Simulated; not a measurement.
**Be2Ag — XPS core lines**

Cell: an entry of the Crystallography Open Database (COD), ions relaxed with PBE at fixed cell, repeated to a supercell; a hole's nearest image is 6.3 Å away.

Space group Fd-3m:1 (No. 227); a = 6.2870 Å.

```
site  Wyckoff  site symmetry       x       y       z
 Be1      16c           .-3m  0.1250  0.1250  0.1250
Ag17       8b           -43m  0.5000  0.5000  0.5000
```

One atom of each set is listed.

The numbers come from a DFT calculation (PBE, plane waves and PAW, scalar-relativistic, 420 eV cutoff, Γ-centred 4×4×4 k-points, Fermi–Dirac smearing 0.05 eV).

Each value is a total-energy difference between the cell with one core hole and the ground state (ΔSCF), counted from the Fermi energy. 

**Question.** Give the Ag 3d lines of each distinct site.

**Answer.** 

```
 line  atom                      first shell  E_B (eV)  j = l + ½ / j = l − ½ (eV)
Ag 3d    17  12 Be at 2.61 Å, 4 Ag at 2.72 Å     368.7               366.3 / 372.3
```

For p, d and f shells E_B is the weighted mean of the two lines, whose splitting comes from the free atom's Dirac orbitals.

Absolute PBE values can be off by an eV or more, and the 3d and 4f lines of heavy atoms by several eV. Multiplets, satellites and widths aren't calculated.

The cell isn't at the calculated equilibrium (pressure 8 GPa in the ground-state run).

The run took 47 s of wall time (47 s of CPU time) and 0.91 GiB at its peak, on 1 thread of Intel Xeon 6975P-C (Granite Rapids) (x86_64; 16 cores open to the job, memory cap 2.5 GiB, no GPU), a shared host with a load of 0.5 a core.
